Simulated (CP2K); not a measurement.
Runs of CP2K 2026.2 on LaBi. Symmetry: Fm-3m, No. 225, cubic system. The conventional cell has a = 6.565 Å, b = 6.565 Å, c = 6.565 Å, α = 90.00°, β = 90.00°, γ = 90.00°. Bi (site symmetry m-3m) is surrounded by 6 La at 3.28 Å. Around La (site symmetry m-3m) lie 6 Bi at 3.28 Å. 

```csv
task,level,potentials or basis,smearing,EPS_DEFAULT,NGRIDS,CUTOFF of the grids,points a segment of the path (NPOINTS),bands added on the path,gap on the mesh (eV),pressure (GPa),V0 of scaled cells (Å³/atom),B0 (GPa)
equation of state,LDA,"GTH_POTENTIALS Bi GTH-PADE-q5, La GTH-PADE-q11; TZVP-MOLOPT-PBE-GTH, TZVP-MOLOPT-SR-GTH basis",fermi-dirac 0.01 eV,1.0E-10,4,450 Ry,-,-,-,-,34.44,58
band structure,r2SCAN,"POTENTIAL_UZH Bi GTH-SCAN-q5, La GTH-SCAN-q11; TZVP-MOLOPT-SCAN-GTH, TZVP-MOLOPT-SR-GTH basis",fermi-dirac 0.05 eV,1.0E-10,4,675 Ry,8,6,none,2.4,-,-
band structure,LDA,"GTH_POTENTIALS Bi GTH-PADE-q5, La GTH-PADE-q11; TZVP-MOLOPT-PBE-GTH, TZVP-MOLOPT-SR-GTH basis",fermi-dirac 0.01 eV,1.0E-9,4,450 Ry,10,4,none,-1.5,-,-
equation of state,LDA,"GTH_POTENTIALS Bi GTH-PADE-q5, La GTH-PADE-q11; TZVP-MOLOPT-PBE-GTH, TZVP-MOLOPT-SR-GTH basis",fermi-dirac 0.05 eV,1.0E-9,4,450 Ry,-,-,-,-,34.42,58
equation of state,r2SCAN,"POTENTIAL_UZH Bi GTH-SCAN-q5, La GTH-SCAN-q11; TZVP-MOLOPT-SCAN-GTH, TZVP-MOLOPT-SR-GTH basis",fermi-dirac 0.01 eV,1.0E-10,5,675 Ry,-,-,-,-,(a),(b)
```

Alike in all rows: no spin polarisation; cell as given; k mesh 7 × 7 × 7.

Estimate the missing entries.

(a) 36.95; (b) 51.

Caveats: spin-orbit coupling is left out, which moves the levels of the heavy elements; the basis of atomic orbitals isn't converged, which shifts pressures, moduli and gaps.

A k mesh can miss the band edges, and the runs leave out spin-orbit coupling on Bi, La.

A gap of «none» marks a metal or a gap under the smearing width.

Not every run made on this cell is shown here.

Wall time of the runs with 2 atoms in the input: LDA band structure, 34 s on 2 threads; r2SCAN band structure, 2.7 min on 2 threads; LDA equation of state (2 runs), 4.4 to 8.7 min each on 1 to 2 threads; r2SCAN equation of state, 23 min on one thread. They ran on Arm Neoverse V2. The times give a sense of scale, and aren't a controlled comparison. The hosts were shared with other jobs.
